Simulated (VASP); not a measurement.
A run of VASP 6.6.1 is set up as follows.

File INCAR:

```
SYSTEM = CoPd
PREC = Accurate ; ENCUT = 600
EDIFF = 1E-7 ; ISMEAR = 1
SIGMA = 0.1 ; LREAL = .False.
LASPH = .True. ; NELM = 150
ALGO = Normal ; ISIF = 3
LWAVE = .False. ; LCHARG = .False.
ISPIN = 2 ; MAGMOM = 0 2
LORBIT = 11 ; LMAXMIX = 4
METAGGA = R2SCAN ; LMIXTAU = .True.
IBRION = 2 ; NSW = 40
EDIFFG = -0.01
```

Contents of KPOINTS:

```
Automatic mesh
0
Gamma
  8 8 8
  0 0 0
```

Contents of POSCAR:

```
CoPd
1.0
    1.3459330638      0.7770748167      4.2939193827
   -1.3459330638      0.7770748167      4.2939193827
    0.0000000000     -1.5541496334      4.2939193827
Pd Co
1 1
Direct
    0.5000000000      0.5000000000      0.5000000000
    0.0000000000      0.0000000000      0.0000000000
```

Potentials or basis: VASP PAW PBE potentials, release 64 (Pd, Co).

Run with:

```sh
$ cat potpaw_PBE.64/Pd/POTCAR potpaw_PBE.64/Co/POTCAR > POTCAR
$ mpirun -np 1 vasp_std > vasp.out
```

Predict the site moments.

Pd +0.30; Co +2.13 μB.

What does it give for the band gap on the k mesh?

None (metal or under the smearing width).

Estimate the relaxed cell.

a = 4.540 Å, b = 4.540 Å, c = 4.540 Å, α = 34.12°, β = 34.12°, γ = 34.12°.

Estimate the net moment.

2.35 μB per cell.

The path:
```csv
step,energy change (eV),largest force (eV/Å),pressure (GPa),volume (Å³)
1,0.0000,0.0000,-4.60,26.95
2,0.0048,0.0000,6.45,25.46
3,-0.0105,0.0000,0.03,26.25
4,-0.0105,0.0000,0.14,26.24
5,-0.0106,0.0000,0.10,26.25
```

Caveat: the PAW data sets were made with another functional, which shifts forces and pressure a little.

The r2SCAN cell relaxation behind this (2 atoms in its input) took 25 min of wall time on one MPI rank of Intel Xeon Platinum 8375C (Ice Lake). The host was shared with other jobs, which can slow a run.
